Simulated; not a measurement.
The system is TlCrTe2.

```xyz
4
Lattice="4.1098 0.0000 0.0000 -2.0549 3.5592 0.0000 0.0000 0.0000 7.9489" Properties=species:S:1:pos:R:3 pbc="T T T"
Tl    0.0000    0.0000    0.0000
Te    0.0000    2.3728    2.5174
Te    2.0549    1.1864    5.4315
Cr    0.0000    0.0000    3.9744
```

The cell comes from a database or a generator and needn't be the stable form of this composition.

Alike in all runs: program unnamed; functional PBE; potentials or basis built-in PAW; cutoff 420 eV (not typed: the program's choice for these potentials); k mesh 8 × 8 × 4; occupations fermi-dirac, width 0.05 eV.

The same cell was started in several ways:

```tsv
start	free energy over the lowest (meV/atom)	net moment (μB)	site or absolute moments (μB)	gap
collinear spin, ferromagnetic start of up to 3 μB	0.0	3.04	Tl -0.01; Te -0.12; Cr +3.11	none (metal or under the smearing width)
no spin polarisation	357.0	-	-	none (metal or under the smearing width)
collinear spin, random start of up to 2.07 μB	0.0	-3.04	Tl +0.01; Te +0.12; Cr -3.11	none (metal or under the smearing width)
```

Allowing spin polarisation gains 357 meV/atom. A still lower state may exist.

Caveats: a cell with one magnetic atom can't hold antiferromagnetic order, which such compounds often take (some runs).

Time and hardware: 3 timed runs behind this (PBE single point; inputs of 4 atoms) needed 2.3 to 6.8 s of wall time each, on 2 threads of Intel Xeon 6975P-C (Granite Rapids). Launch command: `dft run input.yaml --threads 2 --pin off --max-ram 5632MiB --backend cpu --events-out ev --progress --plain --runs-dir out`. The hosts were shared, so the times are rough. The program was a development build.
